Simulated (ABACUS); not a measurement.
CuI under changes of volume

One of the cells (28.515 Å³/atom); the others are scaled copies at fixed shape and fractional positions:

```
CELL_PARAMETERS angstrom
4.31000 0.00000 0.00000
-2.15500 3.73257 0.00000
0.00000 0.00000 7.09000
ATOMIC_POSITIONS crystal
I 0.66667 0.33333 0.88500
I 0.33333 0.66667 0.38500
Cu 0.66667 0.33333 0.50000
Cu 0.33333 0.66667 0.00000
```

Measurements of this composition are mostly on another form, of space group No. 216.

```yaml
Program: ABACUS 3.10.1
Functional: PBEsol
Potentials_or_basis: PseudoDojo NC SR 0.4.1 PBEsol standard
Cutoff: 1252 eV
Density_cutoff: 5007 eV
Basis: plane waves
k_mesh: 7 × 7 × 4
Occupations: fermi-dirac, width 0.05 eV
Spin: no spin polarisation
```

| volume (Å³/atom) | energy over the lowest point (meV/atom) | pressure (GPa) | gap on the mesh (eV) | largest force (eV/Å) |
| --- | --- | --- | --- | --- |
| 26.804 | 0.00 | -0.7 | 1.13 | 0.211 |
| 27.374 | 3.96 | -1.6 | 1.07 | 0.185 |
| 27.945 | 10.91 | -2.3 | 1.02 | 0.160 |
| 28.515 | 20.49 | -3.0 | 0.97 | 0.137 |
| 29.085 | ? | ? | ? | ? |
| 29.655 | 46.21 | -4.2 | 0.88 | 0.096 |
| 30.226 | 61.80 | -4.6 | 0.84 | 0.077 |

What does the run at 29.085 Å³/atom give?

Energy over the lowest point 32.35 meV/atom; pressure -3.6 GPa; gap on the mesh 0.92 eV; largest force 0.116 eV/Å.

Worked out: A Birch-Murnaghan fit of order 3 (a polynomial in V^(-2/3)) to the other rows has its minimum at 26.44 Å³/atom, just outside them, with B0 = V·E''(V) = 49 GPa and B' = 5.3 at fixed shape and positions, which overstates the stiffness. It gives 32.36 meV/atom at 29.085 Å³/atom, against the run's 32.35, and -dE/dV = -3.6 GPa, against -3.6. A straight line through the other rows of the gap, of slope -2.4 eV per unit of ln V (its deformation potential), gives 0.93 eV, against the run's 0.92.

Energies are extrapolated to zero smearing.

Caveats: spin-orbit coupling is left out, which moves the levels of the heavy elements.

Cost: 7 timed runs behind this (PBEsol equation of state; inputs of 4 atoms) took 31 to 41 s of wall time each (median 32 s), on 4 MPI ranks of Intel Xeon 6975P-C (Granite Rapids). Launch command: `OMP_NUM_THREADS=1 mpirun -np 4 abacus > log`. The hosts were shared with other jobs, which can slow a run.
